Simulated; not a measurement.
Runs of the program on MgO2. The structure is cubic, space group Pa-3 (No. 205). Conventional cell: a = 4.829 Å, b = 4.829 Å, c = 4.829 Å, α = 90.00°, β = 90.00°, γ = 90.00°. Around Mg (site symmetry -3) lie 6 O at 2.07 Å. O (site symmetry 3) has 1 O at 1.50 Å as nearest neighbours. The cell is a database's computed one.

| task | level | potentials or basis | cell | k mesh | cutoff (eV) | mesh quality | gap on the mesh (eV) | pressure (GPa) | V0 of scaled cells (Å³/atom) | B0 (GPa) |
| --- | --- | --- | --- | --- | --- | --- | --- | --- | --- | --- |
| equation of state | BPBE | built-in PAW | as given | 6 × 6 × 6 | 420 | not flagged | - | - | 9.77 | 136 |
| equation of state | LDA | JTH PAW LDA | as given | 6 × 6 × 6 | 1380 | not flagged | - | - | (b) | (a) |
| relaxation of cell and atoms | PBEsol+D3(BJ) | built-in PAW | relaxed | 6 × 6 × 6 | 420 | not flagged | 4.04 | 0.0 | - | - |
| single point | PBE | built-in PAW | as given | 3 × 3 × 3 | 420 | coarse | 4.02 | 5.6 | - | - |
| equation of state | BLYP+D3(BJ) | built-in PAW | as given | 6 × 6 × 6 | 420 | not flagged | - | - | (c) | 144 |

Alike in all rows: no spin polarisation; smearing fermi-dirac 0.05 eV.

**Question.** Estimate the missing entries.

**Answer.** (a) 164; (b) 9.07; (c) 9.51.

Caveats: some runs use coarse meshes; the cell was scaled at fixed shape and fractional positions, which overstates the stiffness of a crystal with free parameters, most of all of layers and chains (some runs); the potentials were made for another functional, which shifts forces and pressure (some runs); the plane-wave basis is chosen anew once the cell has moved, so the energies of steps on either side of that aren't comparable (some runs); the PAW data sets come from PBE, with cores solved anew for the run's functional, which leaves a small shift of forces and pressure (some runs); odd divisions of the mesh miss points on the zone boundary, where band edges often lie, so the gap on the mesh can be too wide (some runs).

A k mesh can miss the band edges.

Wall time of the runs with 12 atoms in the input: PBE single point, 0.95 s; PBEsol+D3(BJ) cell relaxation, 24 s; BLYP+D3(BJ) equation of state, 31 s; BPBE equation of state, 34 s; LDA equation of state, 2.8 min. They ran on 2 threads of Arm Neoverse V1. This isn't a like-for-like benchmark. The hosts were shared, so the times are rough. The program was a development build.
